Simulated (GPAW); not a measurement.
Runs of GPAW 26.7.0 on Ge. The structure is tetragonal, space group I4_1/amd (No. 141). Conventional cell: a = 5.149 Å, b = 5.149 Å, c = 2.795 Å, α = 90.00°, β = 90.00°, γ = 90.00°. Ge (site symmetry -4m2) is surrounded by 6 Ge at 2.67 to 2.79 Å. This isn't the form of Ge at room conditions, which is diamond.

```tsv
task	level	potentials or basis	spin	cell	k mesh	band path	band points	spin axis theta (degrees)	spin axis phi (degrees)	optimizer	gap on the mesh (eV)	pressure (GPa)	relaxed volume (Å³/atom)
band structure	LDA	PAW data sets generated in the run's folder for this functional, pw	off	as given	8 × 8 × 8	GXMGZPNZ1M,XP	80	-	-	-	-	-2.7	-
band structure	r2SCAN	GPAW PAW data sets (gpaw-data 1.2.1), pw	SOC, no magnetisation	as given	8 × 8 × 8	GXMGZPNZ1M,XP	60	90	45	-	-	0.2	-
relaxation of cell and atoms	revPBE+D4	the program's PAW data sets (release 1.2.1) made for this functional, pw	off	relaxed	11 × 11 × 11	-	-	-	-	BFGS	none	0.0	(a)
relaxation of cell and atoms	RPBE+D4	the program's PAW data sets (release 1.2.1) made for this functional, pw	off	relaxed	11 × 11 × 11	-	-	-	-	FIRE	none	0.1	18.14
relaxation of cell and atoms	revPBE+D3(BJ)	the program's PAW data sets (release 1.2.1) made for this functional, pw	off	relaxed	11 × 11 × 11	-	-	-	-	BFGS	none	0.0	18.14
relaxation of cell and atoms	RPBE+D3(BJ)	the program's PAW data sets (release 1.2.1) made for this functional, pw	off	relaxed	11 × 11 × 11	-	-	-	-	FIRE	none	-0.1	(b)
relaxation of cell and atoms	PBE+D3(BJ)	GPAW PAW data sets (gpaw-data 1.2.1), pw	off	relaxed	8 × 8 × 8	-	-	-	-	BFGS	none	0.0	18.53
```

Alike in all rows: cutoff (eV) 600; smearing fermi-dirac 0.05 eV.

Question: Estimate the missing entries.

Answer: (a) 18.28; (b) 15.71.

Caveats: the real-space grid changes only in steps as the cell moves (some runs); pairwise dispersion overbinds metals, which lowers pressure and volume (some runs); spin-orbit coupling was added after a scalar SCF, so levels and gaps hold it while energy, forces, pressure and moments don't (some runs); this program's spin-orbit splittings come out too wide for heavy elements (some runs); the PAW data sets were made with another functional, which shifts forces and pressure a little (some runs); the volume moved by over 15 % at a fixed basis, so the end points are rough (some runs).

A k mesh can miss the band edges, and rows without SOC leave out spin-orbit coupling on Ge.

A gap of «none» marks a metal or a gap under the smearing width.

Wall-clock times with 2 atoms in the input: LDA band structure, 35 s; PBE+D3(BJ) cell relaxation, 94 s; revPBE+D4 cell relaxation, 97 s; revPBE+D3(BJ) cell relaxation, 1.7 min; r2SCAN band structure, 2.4 min; RPBE+D4 cell relaxation, 2.6 min; RPBE+D3(BJ) cell relaxation, 8.5 min. They ran on one thread of Arm Neoverse V1. This isn't a like-for-like benchmark. The hosts were shared, so the times are rough.
